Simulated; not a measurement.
Gradients around a point defect in CdSe with fluorine replacing Se

Defect: fluorine replacing Se, cell charge +1, 32 atoms; a supercell of CdSe (wurtzite type, P6_3mc) built from a COD entry (the entry's cell lengths or inner coordinates differ somewhat from later room-temperature determinations), with all atoms left at the host's positions.

Space group P3m1 (No. 156); a = 8.6000, c = 14.0400 Å, γ = 120.00°.

```csv
site,Wyckoff,site symmetry,x,y,z
Cd1,1a,3m.,0.0000,0.0000,0.0000
Cd2,1a,3m.,0.0000,0.0000,0.5000
Cd3,3d,.m.,0.0000,0.5000,0.0000
Cd4,3d,.m.,0.0000,0.5000,0.5000
Cd9,3d,.m.,0.1667,0.8333,0.2500
Cd10,3d,.m.,0.1667,0.8333,0.7500
Cd15,1c,3m.,0.6667,0.3333,0.2500
Cd16,1c,3m.,0.6667,0.3333,0.7500
F,1a,3m.,0.0000,0.0000,0.1925
Se18,1a,3m.,0.0000,0.0000,0.6925
Se19,3d,.m.,0.0000,0.5000,0.1925
Se20,3d,.m.,0.0000,0.5000,0.6925
Se25,3d,.m.,0.1667,0.8333,0.4425
Se26,3d,.m.,0.1667,0.8333,0.9425
Se31,1c,3m.,0.6667,0.3333,0.4425
Se32,1c,3m.,0.6667,0.3333,0.9425
```

One atom of each set is listed.

All values are calculated (DFT, PBE, plane waves and PAW, scalar-relativistic, 420 eV cutoff, Γ-centred 3×3×2 k-points, Fermi–Dirac smearing 0.01 eV, cell charge +1), not measured.

V_zz is the principal component of the electric field gradient with the largest magnitude, and η = (V_xx − V_yy)/V_zz.

The last gradient column comes from a run on the pure host: its own cell of 4 atoms at the same lattice, PBE, 9×9×5 k-points, atoms as given. Small differences can come from the two k-meshes. The host run has forces up to 0.3 eV/Å, so its positions are off equilibrium and its gradients hang on them. Its pressure is 3 GPa.

Task: List the sites by distance from the defect with their parameters.

Result: The run is not spin-polarised.

```tsv
site	atoms alike	distance (Å)	to the next image (Å)	V_zz (10²¹ V/m²)	η	V_zz (η) in the pure host
F	1	0.00	8.60	-1.40	0.00	Se -1.62 (0.00)
Cd9	3	2.61	6.62	12.95	0.18	3.00 (0.00)
Cd1	1	2.70	9.01	16.23	0.00	3.00 (0.00)
Se25	3	4.30	7.45	4.57	0.01	-1.62 (0.00)
Se26	3	4.30	7.45	4.47	0.36	-1.62 (0.00)
Se19	3	4.30	4.30	8.38	0.52	-1.62 (0.00)
Cd16	1	7.95	7.95	3.29	0.00	3.00 (0.00)
Se20	3	8.23	8.23	-0.17	0.67	-1.62 (0.00)
```

The nearest sites are listed, then the nearest (where missing) and the farthest of each element: 8 of 16 sites, with |V_zz| up to 4.23 on the others.

Against the pure host, among the host's own atoms, the gradient tensor moves most on Cd9 at 2.61 Å, by 13.92 along its most changed direction (V_zz from 3.00 to 12.95, now along another axis); on Se20, the farthest listed (8.23 Å), it moves by 1.64. On Cd9, Se26, Se19 and Se20 the largest value lies along another axis than in the host, so the two V_zz can't be compared directly. On Se25 the defect's part outweighs the host's, and V_zz turns sign along the same axis.

The impurity has 4 Cd at 2.61–2.70 Å.

The defect repeats with the cell of 32 atoms, so it feels its images. Se19, Cd16 and Se20 lie about as near to a second image as to the first, so V_zz and η there (zeros too) aren't those beside a lone defect. A uniform background compensates the cell's charge. Without spin–orbit coupling (the program notes it for Cd) the gradients can shift by some per cent, and by up to a factor of two as the program warns. With a gap of 0.3 eV on this mesh, small gradients can still move by 0.1 × 10²¹ V/m² or more as the k-mesh gets denser. The neighbours have not yet relaxed around the defect (largest force 0.61 eV/Å), and relaxing can change the values around it severalfold.

Of two timed runs behind this (inputs of 4 to 32 atoms), the shorter took 41 s of wall time and the longer 49 s, on 1 to 4 threads of Arm Neoverse N1 or Intel Xeon Platinum 8488C (Sapphire Rapids). Launch command of the longer: `dft run input.yaml --threads 4 --pin off --max-ram 8192MiB --backend cpu --events-out ev --progress --plain --runs-dir out`. The machines were shared, and the program was a development build.
